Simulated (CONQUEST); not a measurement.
TiBrO in CONQUEST: convergence with k mesh

Input of the first run (k mesh 1 × 1 × 1); the others differ in this setting and in those tied to it:

Contents of Conquest_input:

```
IO.Title TiBrO
IO.Coordinates coords.dat
IO.FractionalAtomicCoords T
IO.Iprint 2
IO.Iprint_init 1
General.NumberOfSpecies 3
General.PseudopotentialType hamann
AtomMove.TypeOfRun static
AtomMove.FullStress T
Grid.GridCutoff 150
DM.SolutionMethod diagon
Diag.MPMesh T
Diag.GammaCentred T
Diag.MPMeshX 1
Diag.MPMeshY 1
Diag.MPMeshZ 1
Diag.kT 0.00183747
minE.SCTolerance 1e-6
SC.MaxIters 100
IO.AtomChargeOutput T
%block ChemicalSpeciesLabel
1 79.900 Br
2 47.880 Ti
3 16.000 O
%endblock
```

File coords.dat:

```
    6.5894749966     0.0000000000     0.0000000000
    0.0000000000     7.1563928340     0.0000000000
    0.0000000000     0.0000000000    16.1174741169
6
  0.0054480000   0.0239840000   0.6781450000 1 T T T
  0.4743970000   0.5231960000   0.3172870000 1 T T T
  0.5139220000   0.0224890000   0.8900990000 2 T T T
  0.9802510000   0.4911260000   0.1023410000 2 T T T
  0.0185990000   0.0022940000   0.0629220000 3 T T T
  0.5014780000   0.5086590000   0.9430280000 3 T T T
```

Potentials or basis: PseudoDojo NC PBE, DZP, grid cutoff 150 Ha.

The run is started by

```console
$ OMP_NUM_THREADS=1 Conquest
```

The cell isn't the ideal one: atoms moved at random.

Hardware: 1 thread of AMD EPYC (Zen 3) (shared host).

Q: The values tried are 1 × 1 × 1, 2 × 2 × 1, 3 × 3 × 1, 4 × 3 × 2, 5 × 4 × 2, 6 × 5 × 3, 7 × 6 × 3, 8 × 7 × 3, 10 × 9 × 4, 11 × 10 × 5, loosest first. From which on does the energy stay within 1 meV/atom of the tightest run that finished?

A: From 8 × 7 × 3 on.

```
     k mesh  energy less the tightest run, at zero smearing (meV/atom)  pressure (GPa)  SCF cycles  CPU time (s)  peak memory (GiB)
  1 × 1 × 1                                                    1462.26           16.33          21           170                1.1
  2 × 2 × 1                                                      -1.90            2.25          17           160                1.1
  3 × 3 × 1                                                     -22.68            2.14          16           160                1.1
  4 × 3 × 2                                                     -15.71            2.28          14           180                1.1
  5 × 4 × 2                                                       0.34            2.49          14           210                1.1
  6 × 5 × 3                                                       2.76            2.51          13           240                1.1
  7 × 6 × 3                                                       1.68            2.50          14           310                1.1
  8 × 7 × 3                                                       0.02            2.48          13           350                1.1
 10 × 9 × 4                                                      -0.40            2.47          13           630                1.1
11 × 10 × 5                                                       0.00            2.48          13           740                1.1
```

Against the tightest run, the pressure stays within 0.1 GPa from 5 × 4 × 2 on. Meshes of other sizes hit other points, so gaps and Fermi surfaces needn't settle smoothly. The tightest run that finished is the yardstick and may itself not be fully converged.

Caveat, for the tightest run too: the real-space grid is too coarse here: the forces don't sum to zero and aren't listed, and the energy moves when atoms move against the grid; the basis of atomic orbitals isn't converged, which shifts pressures, moduli and gaps; semilocal functionals often make such compounds metallic where correlation or magnetic order opens a gap, which also shifts bond lengths.
